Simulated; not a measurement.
Crystal: BaO.

```xyz
2
Lattice="0.0000 2.7500 2.7500 2.7500 0.0000 2.7500 2.7500 2.7500 0.0000" Properties=species:S:1:pos:R:3 pbc="T T T"
Ba    0.0000    0.0000    0.0000
O     2.7500    2.7500    2.7500
```

| Property | Result |
| --- | --- |
| Program | unnamed code |
| Task | relaxation of cell and atoms |
| Functional | revPBE |
| Potentials or basis | built-in PAW |
| Cutoff | 420 eV (not typed: the program's choice for these potentials) |
| k mesh | 8 × 8 × 8 |
| Occupations | fermi-dirac, width 0.05 eV |
| Spin | no spin polarisation |

At the start: volume 20.80 Å³/atom.

Question: Where does the relaxation end?

Answer: It ends after 6 steps and the volume is 22.21 Å³/atom (+6.8 %); space group Fm-3m (No. 225, to 0.05 Å).

Step by step:
| step | energy change (eV) | largest force (eV/Å) | volume (Å³) |
| --- | --- | --- | --- |
| 1 | 0.0000 | 0.0000 | 41.59 |
| 2 | -0.0332 | 0.0000 | 44.58 |
| 3 | -0.0341 | 0.0000 | 44.29 |
| 4 | -0.0403 | 0.0000 | 44.29 |
| 5 | -0.0402 | 0.0000 | 44.41 |
| 6 | -0.0403 | 0.0000 | 44.41 |

Final structure:
```xyz
2
Lattice="0.0000 2.8107 2.8107 2.8107 0.0000 2.8107 2.8107 2.8107 0.0000" Properties=species:S:1:pos:R:3 pbc="T T T"
Ba    0.0000    0.0000    0.0000
O     2.8107    2.8107    2.8107
```

Caveat: the plane-wave basis is chosen anew once the cell has moved, so the energies of steps on either side of that aren't comparable; the PAW data sets come from PBE, with cores solved anew for the run's functional, which leaves a small shift of forces and pressure.

The revPBE cell relaxation behind this (2 atoms in its input) took 1.9 s of wall time on 2 threads of AMD EPYC 9R45 (Zen 5), with a peak memory of 0.38 GiB. Launch command: `dft run input.yaml --threads 2 --pin off --max-ram 5632MiB --backend cpu --events-out ev --progress --plain --runs-dir out`. The host was shared, so the time is rough. The program was a development build.
